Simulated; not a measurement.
GeSe$_{2}$ (I-42d), rigid cleavage

All numbers below come from DFT PBEsol, scalar-relativistic, plane waves, PAW. Settings: plane waves to 420 eV, k-mesh 5×6×3 (Γ-centred), Gaussian smearing 0.05 eV. No spin polarisation. Energies are free energies at this smearing, counted from the undisturbed cell; pressure is positive in compression.

Zero of the scan (relaxed at this level; this form isn't the usual structure):

```
Ge Se
1.0
    -2.89070    2.89070   -4.80980
    -5.78140    0.00000    0.00000
    -2.89070    8.67210    4.80980
Ge Se
4 8
Cartesian
  -2.6204 2.0799 -0.4497
  -8.4018 7.8613 -0.4497
  -5.5111 2.0799 -2.8546
  -2.6204 4.9706 1.9552
  -4.0596 3.5251 -4.0570
  -6.9503 6.4158 0.7528
  -6.9566 9.3004 3.1575
  -4.0659 6.4097 -1.6523
  -4.0719 3.5254 0.7528
  -9.8533 9.3068 0.7528
  -6.9563 3.5314 -1.6523
  -4.0656 6.4221 3.1575
```

The cut lies on the cell's a–b face, a (0 1 1) plane (indices in the standard cell, whose axes needn't be the Cartesian ones shown) of area 32.44 Å², between layers 0.62 Å apart. Vector c is lengthened by d along the normal with the atoms' Cartesian places fixed: one unrelaxed cut a cell.

```tsv
d (Å)	energy (J/m²)	traction dE/dd (GPa)	gap on the mesh (eV)
0.00	0.00	0.0	1.43
0.50	0.61	19.5	0.68
1.00	1.61	18.2	0.04
3.00	2.87	0.9	0.00
```

Where the gap reads zero the k-mesh, chosen for the insulator, is on the coarse side.

Cost: 4 runs of about 13 core-minutes in all, on Arm Neoverse V2 (shared hosts).